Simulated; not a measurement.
# SiO₂ under strain — field gradients at the nuclei

The cell is a COD entry, relaxed with PBE at fixed cell and then changed (z stretched by 2 %, ions relaxed).

```yaml
crystal:
  lattice:
    - [4.77500, 0.00000, 0.00000]
    - [-2.38750, 4.13527, 0.00000]
    - [0.00000, 0.00000, 5.41069]
  atoms:
    - { symbol: Si, position: [0.45801, 0.00000, 0.83333] }
    - { symbol: Si, position: [0.00000, 0.45801, 0.16667] }
    - { symbol: Si, position: [0.54199, 0.54199, 0.50000] }
    - { symbol: O, position: [0.40442, 0.28795, 0.72939] }
    - { symbol: O, position: [0.28795, 0.40442, 0.27061] }
    - { symbol: O, position: [0.71205, 0.11647, 0.06272] }
    - { symbol: O, position: [0.59558, 0.88353, 0.60394] }
    - { symbol: O, position: [0.88353, 0.59558, 0.39606] }
    - { symbol: O, position: [0.11647, 0.71205, 0.93728] }
```

Atoms are numbered from 1 in the order listed; like atoms form one site, named after its first atom.

Level of theory: DFT, PBE, plane waves and PAW, scalar-relativistic, 420 eV cutoff, Γ-centred 7×7×6 k-points, Fermi–Dirac smearing 0.02 eV.

Conventions: |V_zz| ≥ |V_yy| ≥ |V_xx|, η = (V_xx − V_yy)/V_zz, C_Q = eQV_zz/h.

¹⁷O: I = 5/2, Q = -25.58 mb. Q values from Pyykkö, Mol. Phys. 116, 1328 (2018).

| site | atoms (order as listed) | first shell | V_zz (10²¹ V/m²) | η | C_Q (MHz) |
| --- | --- | --- | --- | --- | --- |
| Si | 1, 2, 3 | 4 O at 1.62–1.63 Å | -0.73 | 0.71 | – |
| O | 4, 5, 6, 7, 8, 9 | 2 Si at 1.62–1.63 Å, angle 136° | 8.90 | 0.31 | -5.50 |

At O V_zz runs parallel to the line that joins its two neighbours (within 2°).

Si has no stable isotope with a ground-state quadrupole moment in the table, so no C_Q is given.

Timing: the run behind this (9 atoms in its input) took 9.5 s of wall time on 4 threads of Intel Xeon Platinum 8488C (Sapphire Rapids), with a peak memory of 0.53 GiB. Command: `dft run input.yaml --threads 4 --pin off --max-ram 8192MiB --backend cpu --events-out ev --progress --plain --runs-dir out`. The host was shared with other jobs. The program was a development build.
